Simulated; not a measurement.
**KNi2S2 (I4/mmm): equation of state**

One table from this session's results is given with a row withheld; the runs are named, their logs left out.

Method: DFT PBE, scalar-relativistic, plane waves, PAW.

Spin polarisation is switched off on purpose; where the compound carries moments, volume, stiffness and gap are then not the real material's.

### Starting point

The structure is tetragonal, space group I4/mmm (No. 139). Conventional cell: a = 3.820 Å, b = 3.820 Å, c = 12.557 Å, α = 90.00°, β = 90.00°, γ = 90.00°. K (site symmetry 4/mmm) has 8 S at 3.32 Å and 8 Ni at 3.67 Å and 4 K at 3.82 Å as nearest neighbours. Ni (site symmetry -4m2) is surrounded by 4 S at 2.26 Å. S (site symmetry 4mm) has 4 Ni at 2.26 Å as nearest neighbours.

Structure file:

```cif
data_structure
_symmetry_space_group_name_H-M 'P 1'
_symmetry_Int_Tables_number 1
_cell_length_a 6.8347
_cell_length_b 6.8347
_cell_length_c 6.8347
_cell_angle_alpha 147.545
_cell_angle_beta 147.545
_cell_angle_gamma 46.557
_cell_volume 91.61
loop_
_atom_site_label
_atom_site_type_symbol
_atom_site_fract_x
_atom_site_fract_y
_atom_site_fract_z
_atom_site_occupancy
K1 K 0.00000 0.00000 0.00000 1
Ni1 Ni 0.75000 0.25000 0.50000 1
Ni2 Ni 0.25000 0.75000 0.50000 1
S1 S 0.34588 0.34588 0.00000 1
S2 S 0.65412 0.65412 0.00000 1
```

This cell comes from an earlier session at PBE: 18.323 Å³/atom at 0.00 GPa, on a 14×14×14 mesh.

Volume factors to run: 0.980, 1.020, 0.960, 1.040.

Set-up of the first run:

input.yaml reads:

```yaml
crystal:
  lattice:
    - [-1.8971528991, 1.8971528991, 6.2362190253]
    - [1.8971528991, -1.8971528991, 6.2362190253]
    - [1.8971528991, 1.8971528991, -6.2362190253]
  atoms:
    - { symbol: K, position: [0.0, 0.0, 0.0] }
    - { symbol: Ni, position: [0.75, 0.25, 0.5] }
    - { symbol: Ni, position: [0.25, 0.75, 0.5] }
    - { symbol: S, position: [0.3458819606, 0.3458819606, 0.0] }
    - { symbol: S, position: [0.6541180394, 0.6541180394, 0.0] }
basis:
  ecutwfc: 420
  ecutrho_ratio: 4
kpoints:
  mp_grid: { grid: [14, 14, 14] }
hamiltonian:
  xc: pbe
scf:
  occupations: { method: gaussian, width: 0.05 }
output:
  forces: true
  stress: true
  eigenvalues: true
relax:
  f_tol: 0.01
  max_steps: 40
  cell: { stress_tol: 0.1, fix: [volume] }
```

Launch:

```
dft run input.yaml --threads 1 --pin off --max-ram 2560MiB --backend cpu --events-out ev --progress --plain --runs-dir out
```

Steps of the session up to this table: Scaling the volume by 0.980; Scaling the volume by 1.020; At 0.960 of the relaxed volume; Volume × 1.040.

One of the session's tables, all rows but one given; the rest of the session is left out.

It belongs to the step «Energy and pressure against volume». 

| volume (Å³/atom) | energy (meV/atom) | pressure (GPa) |
| --- | --- | --- |
| 17.590 | 4.13 | 1.92 |
| 17.956 | 0.98 | 0.90 |
| 18.323 | 0.00 | 0.00 |
| 18.689 | ? | ? |
| 19.056 | 3.50 | -1.44 |

Estimate the missing values for volume (Å³/atom) = 18.689.

Worked estimate for «energy (meV/atom)». A straight line through the neighbours (18.323, 0.00) and (19.056, 3.50) gives 0.00 + (3.50 − 0.00) × (18.689 − 18.323) / (19.056 − 18.323) = 1.75; a parabola fitted to 3 rows on both sides gives 0.84.

As computed: energy (meV/atom): 0.93; pressure (GPa): -0.77. In «energy (meV/atom)» the line misses by +0.82 and the parabola by -0.09.

Timing: 5 of the runs behind this (inputs of 5 atoms) took 83 s to 2.1 min of wall time each (median 93 s), on one thread of Intel Xeon 6975P-C (Granite Rapids). The hosts were shared, and the program was a development build.
